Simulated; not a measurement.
# 17O NMR of the central transition in ThSiO4

Cell: a COD entry, its atoms then relaxed with PBE in this cell.

```
Th Si O
1.0
    -3.56640    3.56640    3.15940
     3.56640   -3.56640    3.15940
     3.56640    3.56640   -3.15940
Th Si O
2 2 8
Direct
  0.75000 0.25000 0.50000
  0.00000 0.00000 0.00000
  0.25000 0.75000 0.50000
  0.50000 0.50000 0.00000
  0.15648 0.33403 0.82245
  0.08403 0.76158 0.67755
  0.51158 0.33403 0.17755
  0.08403 0.40648 0.32245
  0.59352 0.91597 0.67755
  0.66597 0.84352 0.17755
  0.23842 0.91597 0.32245
  0.66597 0.48842 0.82245
```

Atoms are numbered from 1 in the order listed; like atoms form one site, named after its first atom.

Method: Kohn–Sham DFT, PBE, plane waves and PAW, scalar-relativistic, 420 eV cutoff, Γ-centred 5×5×5 k-points, Fermi–Dirac smearing 0.02 eV.

17O has I = 5/2 and Q = -25.58 mb (Pyykkö 2018); at 28.2 T its Larmor frequency is ν₀ = 162.8 MHz. Only the quadrupole interaction is simulated: positions count from each site's isotropic chemical shift, and J coupling is left out, as are shift anisotropy and dipolar coupling, which fast spinning averages.

(1) Give C_Q, η, the quadrupolar product P_Q = |C_Q|(1 + η²/3)^½, the second-order isotropic shift and the breadth of the pattern (fast magic-angle spinning) for each O site.

Answers

(1) 

```tsv
site	first shell	C_Q (MHz)	η	P_Q (MHz)	δ_QIS (ppm)	breadth (kHz)
O	1 Si at 1.64 Å; also 2 Th at 2.36–2.46 Å	-3.14	0.20	3.16	-2.26	0.829
```

δ_QIS = −(ν_Q²/30ν₀²)[I(I+1) − 3/4](1 + η²/3) × 10⁶ ppm with ν_Q = 3|C_Q|/[2I(2I−1)]; it falls as 1/B₀² in ppm, and the breadth as 1/B₀ in kHz.

At O V_zz points along its bond to Si (within 5°).

A run of the calculation behind this (12 atoms in its input) took 27 s of wall time on one thread of AMD EPYC 7R43 (Zen 3). Launch command: `dft run input.yaml --threads 1 --pin off --max-ram 3072MiB --backend cpu --events-out ev --progress --plain --runs-dir out`. The host was shared, so the time is rough. The program was a development build.
